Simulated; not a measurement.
The system is ScS.

```
Sc S
1.0
     0.00000    2.58300    2.58300
     2.58300    0.00000    2.58300
     2.58300    2.58300    0.00000
Sc S
1 1
Direct
  0.50000 0.50000 0.50000
  0.00000 0.00000 0.00000
```

| Item | Value |
| --- | --- |
| Program | unnamed code |
| Task | relaxation of cell and atoms |
| Functional | RPBE |
| Dispersion | D3(BJ) |
| Potentials or basis | all-electron LAPW, scalar-relativistic |
| Basis error allowed | 0.001 eV/atom |
| k mesh | 9 × 9 × 9 |
| Occupations | fermi-dirac, width 0.05 eV |
| Spin | no spin polarisation |

At the start: volume 17.23 Å³/atom.

Q: How do energy, volume and symmetry change on relaxing?

A: Over 5 steps the energy falls by 181.1 meV/atom and the volume is 14.55 Å³/atom (-15.6 %); space group Fm-3m (No. 225, to 0.05 Å).

The path:
```
step  energy change (eV)  largest force (eV/Å)  volume (Å³)
   1              0.0000                0.0000        34.47
   2             -0.3569                0.0000        29.67
   3             -0.3616                0.0000        28.93
   4             -0.3622                0.0000        29.11
   5             -0.3622                0.0000        29.11
```

Final structure:
```
Sc S
1.0
     0.00000    2.44149    2.44149
     2.44149    0.00000    2.44149
     2.44149    2.44149    0.00000
Sc S
1 1
Cartesian
  2.4415 2.4415 2.4415
  0.0000 0.0000 0.0000
```

Caveat: the volume moved by over 15 %; the volume moved by -16 % from the deposited cell, more than functionals usually miss.

Time and hardware: the RPBE+D3(BJ) cell relaxation behind this (2 atoms in its input) needed 18 s of wall time on one thread of Arm Neoverse V1, with a peak memory of 0.28 GiB. Launch command: `dft run input.yaml --threads 1 --pin off --max-ram 3072MiB --backend cpu --events-out ev --progress --plain --runs-dir out`. The host was shared with other jobs. The program was a development build.
